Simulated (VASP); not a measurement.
Crystal: Ga2O3.

```
CELL_PARAMETERS angstrom
2.31792 1.25813 4.47427
-2.55099 1.42870 4.54915
0.03118 -3.00436 4.61371
ATOMIC_POSITIONS crystal
Ga 0.35532 0.35765 0.35486
Ga 0.14258 0.14427 0.14809
Ga 0.64685 0.64193 0.64522
Ga 0.85929 0.85231 0.85450
O 0.55159 0.94818 0.25058
O 0.24989 0.55250 0.94857
O 0.94469 0.25449 0.54970
O 0.44761 0.05485 0.74695
O 0.74922 0.44350 0.05594
O 0.05295 0.75033 0.44558
```

The cell isn't the ideal one: cell sheared at random, sigma 0.03, atoms nudged by 0.01 Å.

```yaml
Program: VASP 6.6.1
Task: relaxation of cell and atoms
Functional: BLYP
Dispersion: D3
Potentials_or_basis: VASP PAW PBE potentials, release 64 (Ga_d, O)
Cutoff: 600 eV
k_mesh: 5 × 5 × 5
Occupations: fermi-dirac, width 0.05 eV
Spin: no spin polarisation
```

At the start: pressure 14.0 GPa; volume 9.60 Å³/atom.

How do energy, volume and symmetry change on relaxing?

Over 17 steps the energy falls by 65.0 meV/atom and the volume is 10.14 Å³/atom (+5.5 %); space group R-3c (No. 167, to 0.05 Å).

The path:
```tsv
step	energy change (eV)	largest force (eV/Å)	pressure (GPa)	volume (Å³)
1	0.0000	1.0274	13.97	96.04
2	-0.3618	0.6423	-10.75	107.98
3	-0.5442	0.2665	-3.11	103.19
4	-0.6358	0.2650	-0.08	101.44
5	-0.6385	0.3162	0.59	101.08
6	-0.6473	0.0933	-0.13	101.42
7	-0.6475	0.1050	-0.30	101.49
8	-0.6493	0.0371	0.16	101.29
9	-0.6493	0.0338	0.23	101.26
10	-0.6497	0.0237	-0.18	101.43
11	-0.6497	0.0234	-0.03	101.41
12	-0.6497	0.0233	-0.17	101.42
13	-0.6497	0.0236	-0.19	101.42
14	-0.6498	0.0260	0.05	101.35
15	-0.6498	0.0225	-0.04	101.36
16	-0.6498	0.0261	0.01	101.36
17	-0.6498	0.0080	0.02	101.35
```

Final structure:
```
Ga O
1.0
     2.53536    1.46492    4.55273
    -2.53523    1.46427    4.55147
     0.00004   -2.92679    4.55087
Ga O
4 6
Cartesian
  -0.0001 0.0011 4.8580
  -0.0004 0.0004 1.9697
  0.0002 0.0013 8.7971
  0.0004 0.0020 11.6852
  -0.9932 1.4651 7.9662
  -0.7706 -1.5909 7.9645
  1.7646 0.1299 7.9658
  0.9933 -1.4628 5.6889
  0.7708 1.5934 5.6906
  -1.7643 -0.1275 5.6893
```

Caveat: the PAW data sets were made with another functional, which shifts forces and pressure a little.

Run time: the BLYP+D3 cell relaxation behind this (10 atoms in its input) took 48 min (wall time) on one MPI rank of Intel Xeon 6975P-C (Granite Rapids). Launch command: `mpirun -np 1 vasp_std > vasp.out`. The host was shared with other jobs, which can slow a run.
